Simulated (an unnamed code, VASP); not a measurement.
## BaO in VASP and in the unnamed code

```
Ba O
1.0
     0.00000    2.75000    2.75000
     2.75000    0.00000    2.75000
     2.75000    2.75000    0.00000
Ba O
1 1
Direct
  0.98774 0.01042 0.00600
  0.50332 0.50623 0.50319
```

Change from the starting cell: atoms moved at random, drawn with an rms of 0.05 Å.

Alike in both runs: task single point; functional PBE; k mesh 8 × 8 × 8; occupations fermi-dirac, width 0.05 eV; no spin polarisation.

|  | VASP | unnamed code |
| --- | --- | --- |
| version | VASP 6.6.1 | unnamed code |
| potentials or method | VASP PAW PBE potentials, release 64 (Ba_sv, O) | unnamed-code PAW |
| plane-wave cutoff (eV) | 520 | 420 |
| valence electrons in the cell | 16 | 16 |

VASP gave:

* gap on the k mesh at the Fermi level (eV): 1.91
* least direct gap on the mesh (eV): 1.91
* pressure (GPa): 4.9
* rms of the force components (eV/Å): 0.026

Q: What did the unnamed code give for the same quantities?

A: gap on the k mesh at the Fermi level (eV): 1.98; least direct gap on the mesh (eV): 1.98; pressure (GPa): 3.0; rms of the force components (eV/Å): 0.015.

Atom by atom the forces differ by 0.011 eV/Å (rms over components).

Caveats: spin-orbit coupling is left out, which moves the levels of the heavy elements. A k mesh can miss the band edges.

Run times:

|  | VASP | unnamed code |
| --- | --- | --- |
| wall time | not given | 11 s |
| run on | 1 core | 1 thread |
| processor | Intel Xeon Platinum 8559C (Emerald Rapids) | Intel Xeon at 2.3 GHz |
| launch command | `mpirun -np 1 vasp_std > vasp.out` | `dft run input.yaml --threads 1 --pin off --max-ram 3584MiB --backend cpu --events-out ev --progress --plain --runs-dir out` |

Each run was timed once on a shared host, so it is rough. A time includes anything else that the run computed. The unnamed code was a development build. These times show the scale of the cost.
